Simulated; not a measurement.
**Structure relaxation of GaCl3**

Theory: DFT PBE, scalar-relativistic, plane waves, PAW. Cutoff 420 eV, Γ-centred k mesh, Gaussian smearing, no spin polarisation in the final step.

The start is a database structure of GaCl3, space group P-1 (No. 2).

```
Ga Cl
1.0
     6.91577    0.00000    0.00000
     3.45531    6.07042    0.00000
     3.45172    1.91893    5.84231
Ga Cl
2 6
Direct
  0.65781 0.77212 0.91268
  0.34219 0.22788 0.08732
  0.26404 0.99957 0.00007
  0.73596 0.00043 0.99993
  0.30407 0.55857 0.83221
  0.69593 0.44143 0.16779
  0.18531 0.18974 0.43979
  0.81469 0.81026 0.56021
```

Steps on the 4×4×4 mesh (8 atoms). 5 of 15 steps are shown, and the free energy counts from the last. Trial steps that were taken back and renewals of the plane-wave basis can be among the rows.

| step | ΔF (meV/atom) | V (Å³/atom) | P (GPa) | largest force component (eV/Å) |
| --- | --- | --- | --- | --- |
| 1 | 13.9 | 30.66 | 1.59 | 0.297 |
| 2 | 4.2 | 33.24 | 0.57 | 0.180 |
| 4 | 1.3 | 36.22 | 0.00 | 0.033 |
| 10 | 0.2 | 36.63 | 0.03 | 0.005 |
| 15 | 0.0 | 37.69 | 0.00 | 0.004 |

A final relaxation ran on a 4×4×4 mesh. The relaxed crystal, C2/m (No. 12):

Space group C2/m (No. 12). a = 12.638 Å, b = 7.681 Å, c = 7.674 Å, α = 90.00°, β = 125.95°, γ = 90.00°
| atom | site | symmetry | x | y | z |
| --- | --- | --- | --- | --- | --- |
| Ga | 4i | m | 0.8460 | 0.5000 | 0.9143 |
| Cl | 4g | 2 | 0.0000 | 0.7161 | 0.0000 |
| Cl | 4i | m | 0.1935 | 0.5000 | 0.8502 |
| Cl | 4i | m | 0.8055 | 0.0000 | 0.4219 |

| Item | Value |
| --- | --- |
| Volume per atom | 37.7 Å³ |
| Density | 1.9 g/cm³ |
| Energy over the elements | -1.155 eV/atom |
| Gap on the 4×4×4 mesh | 4.17 eV |

The zero of energy is the elements' standard structures at the same level (Cl₂ as a molecule); no fitted shifts are applied.

The final run used a 4×4×4 mesh on its 8-atom cell and 0.02 eV smearing. Weakly bound directions are ill-defined at this level, which has no dispersion term.

Symmetry constrained the relaxation, so the result can be a saddle point.

Cost: 3 runs of about 10 core-minutes in all, on Arm Neoverse V1 (shared hosts).